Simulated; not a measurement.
How far is PAW off for AlPt?

```
CELL_PARAMETERS angstrom
3.09155 0.00000 0.00000
0.00000 3.09155 0.00000
0.00000 0.00000 3.09155
ATOMIC_POSITIONS crystal
Al 0.00000 0.00000 0.00000
Pt 0.50000 0.50000 0.50000
```

Atom numbers follow the list: Al1, Pt2.

The conventional cell has a = 3.092 Å, b = 3.092 Å, c = 3.092 Å, α = 90.00°, β = 90.00°, γ = 90.00°. Al (atom 1) is surrounded by 8 Pt at 2.68 Å. Pt (atom 2) is surrounded by 8 Al at 2.68 Å.

The cell is the one relaxed in the Materials Project (mp-10903), not relaxed further here; entries there can be hypothetical.

Spin polarisation is left out, and whether a magnetic state lies lower isn't shown here.

No spin–orbit coupling, which matters for the heavy atoms here.

Methods: DFT, r2SCAN, PAW with the program's default frozen-core files, scalar-relativistic; DFT, r2SCAN, all-electron PAW with datasets made for the crystal, scalar-relativistic; DFT, r2SCAN, all-electron LAPW, scalar-relativistic.

For PAW: a Γ-centred 11×11×11 k mesh, Fermi–Dirac smearing of 0.03 eV, cutoff 500 eV, no spin polarisation; the PAW files were made with PBE, and the program remakes their frozen cores for this functional. The crystal-made all-electron datasets (AE datasets) take a cutoff of 260 eV at this cell. LAPW targets a basis error of 1 meV/atom. The runs share mesh, smearing and spin set-up. Plane-wave (PAW) pressures include the program's estimate of the Pulay term.

Stress and pressure are positive in compression.

Levels count from the Fermi level.

```csv
quantity,PAW,AE datasets,LAPW
pressure (GPa),?,-4.60,-4.60
highest filled level at Γ (eV),-2.812,-2.810,-2.809
lowest empty level at Γ (eV),4.132,4.129,4.130
highest filled level at R (eV),-1.469,-1.467,-1.467
lowest empty level at R (eV),1.097,1.100,1.100
highest filled level at M (eV),-1.548,-1.546,-1.546
lowest empty level at M (eV),1.006,1.010,1.011
```

**Question.** What belongs in the row "pressure (GPa)", column "PAW"?

**Answer.** -4.75.

Cost: 3 timed runs behind this (inputs of 2 atoms) took 17 to 29 s of wall time each, on one thread (processor not recorded). The program was a development build.
